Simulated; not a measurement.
Take a crystal in which In has been replaced by Al on all its sites, with the cell rescaled by a rough guess (in some cases also distorted within its space group) and nothing relaxed:

```
Y Al
1.0
     4.35853    0.00000    0.00000
     0.00000    4.35853    0.00000
     0.00000    0.00000    4.35853
Y Al
1 3
Direct
  0.00000 0.00000 0.00000
  0.00000 0.50000 0.50000
  0.50000 0.00000 0.50000
  0.50000 0.50000 0.00000
```

Level of theory: DFT PBE, scalar-relativistic, plane waves, PAW.

Plane waves to 420 eV, a k mesh through Γ of 10×10×10 on the computed 4-atom cell and Gaussian smearing (0.10 eV); no spin polarisation.

Question: Will this cell want to expand or contract, and how hard?

Answer: The pressure is -4.5 GPa (positive in compression), so the cell would contract.

Question: Is it a metal on this mesh?

Answer: Yes, a band crosses the Fermi level.

Question: What is its energy against the elements in their standard states?

Answer: -0.403 eV/atom at this unrelaxed geometry, with the elements in the same functional.

Timing: 3 timed runs behind this took 1.9 to 7.2 s of wall time each, on one thread (processor not recorded). Of these: PBE single point, 3.1 s. The program was a development build.
